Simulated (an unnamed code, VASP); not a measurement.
## One calculation of NiO2, two programs

```
CELL_PARAMETERS angstrom
1.39939 2.42382 0.00000
-4.19817 2.42382 0.00000
0.00000 0.00000 4.61827
ATOMIC_POSITIONS crystal
Ni 0.00000 0.00000 0.50000
Ni 0.50000 0.50000 0.50000
O 0.50000 0.16667 0.29396
O 0.00000 0.66667 0.29396
O 0.50000 0.83333 0.70604
O 0.00000 0.33333 0.70604
```

The cell comes from a database or a generator and needn't be the stable form of this composition.

Alike in both runs: task single point; functional PBE; k mesh 7 × 4 × 5; occupations fermi-dirac, width 0.05 eV; non-collinear spin, random start; Hubbard terms Ni d U = 6 eV.

```csv
,VASP,unnamed code
version,VASP 6.6.1,unnamed code
potentials or method,"VASP PAW PBE potentials, release 64 (Ni, O)",unnamed-code PAW
plane-wave cutoff (eV),520,420
valence electrons in the cell,44,60
```

```tsv
	VASP	unnamed code	unnamed code less VASP
gap on the k mesh at the Fermi level (eV)	1.28	1.41	+0.136
least direct gap on the mesh (eV)	1.44	1.57	+0.129
pressure (GPa)	-4.6	3.7	+8.32
largest component of the traceless stress (GPa)	2.36	0.48	-1.888
rms of the force components (eV/Å)	0.183	0.069	-0.1138
net moment per atom (μB)	0.00	0.00	0.000
```

The programs project onto different local orbitals, so the same U acts differently. Atom by atom the forces differ by 0.251 eV/Å (rms over components). The two sets of potentials don't hold the same shells in valence.

Caveats: an odd mesh through Γ misses points on the zone boundary, where band edges often lie (VASP); the magnetic or orbital state may not be the lowest (unnamed code); odd divisions of the mesh miss points on the zone boundary, where band edges often lie, so the gap on the mesh can be too wide (unnamed code); the pressure holds a Pulay correction of +0.9 GPa for the finite cutoff (unnamed code); the starting moments weren't kept (unnamed code). The state reached can hang on the start; a lower one may exist.

How long it took:

|  | VASP | unnamed code |
| --- | --- | --- |
| wall time | not given | 157 s |
| run on | 1 core | 2 threads |
| processor | Intel Xeon Platinum 8488C (Sapphire Rapids) | Arm Neoverse V2 |
| launch command | `mpirun -np 1 vasp_ncl > vasp.out` | `dft run input.yaml --threads 2 --pin off --max-ram 5632MiB --backend cpu --events-out ev --progress --plain --runs-dir out` |

Each run was timed once on a shared host, so it is rough. A time includes anything else that the run computed. The unnamed code was a development build.
